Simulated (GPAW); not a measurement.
InP:

```
In P
1.0
     4.16811    0.00000    0.00000
    -2.08406    3.60969    0.00000
     0.00000    0.00000    6.83999
In P
2 2
Cartesian
  0.0000 2.4065 0.0013
  2.0841 1.2032 3.4213
  0.0000 2.4065 2.5637
  2.0841 1.2032 5.9837
```

Measurements of this composition are mostly on another form, of space group No. 216.

| Property | Result |
| --- | --- |
| Program | GPAW 26.7.0 |
| Task | relaxation of cell and atoms |
| Functional | BLYP |
| Potentials or basis | PAW data sets generated in the run's folder for this functional |
| Cutoff | 600 eV |
| Basis | pw |
| k mesh | 5 × 5 × 3 |
| Occupations | fermi-dirac, width 0.05 eV |
| Spin | no spin polarisation |

At the start: pressure 4.8 GPa; volume 25.73 Å³/atom.

**Question.** Where does the relaxation end?

**Answer.** Over 5 steps the energy falls by 29.8 meV/atom and the volume is 27.90 Å³/atom (+8.5 %); space group P6_3mc (No. 186, to 0.05 Å).

The path:
```tsv
step	energy change (eV)	largest force (eV/Å)	pressure (GPa)	volume (Å³)
1	0.0000	0.0164	4.76	102.91
2	-0.0238	0.0111	4.19	103.76
3	-0.1177	0.0151	0.43	110.60
4	-0.1191	0.0130	0.06	111.47
5	-0.1192	0.0099	0.00	111.61
```

Final structure:
```yaml
crystal:
  lattice:
    - [4.28172, 0.00000, 0.00000]
    - [-2.14086, 3.70807, 0.00000]
    - [0.00000, 0.00000, 7.02996]
  atoms:
    - { symbol: In, position: [0.33333, 0.66667, 0.00039] }
    - { symbol: In, position: [0.66667, 0.33333, 0.50039] }
    - { symbol: P, position: [0.33333, 0.66667, 0.37461] }
    - { symbol: P, position: [0.66667, 0.33333, 0.87461] }
```

Caveat: the real-space grid changes only in steps as the cell moves.

Cost: a run of the BLYP cell relaxation behind this (4 atoms in its input) took 79 s of wall time on one thread of Intel Xeon Platinum 8488C (Sapphire Rapids). The host was shared with other jobs, which can slow a run.
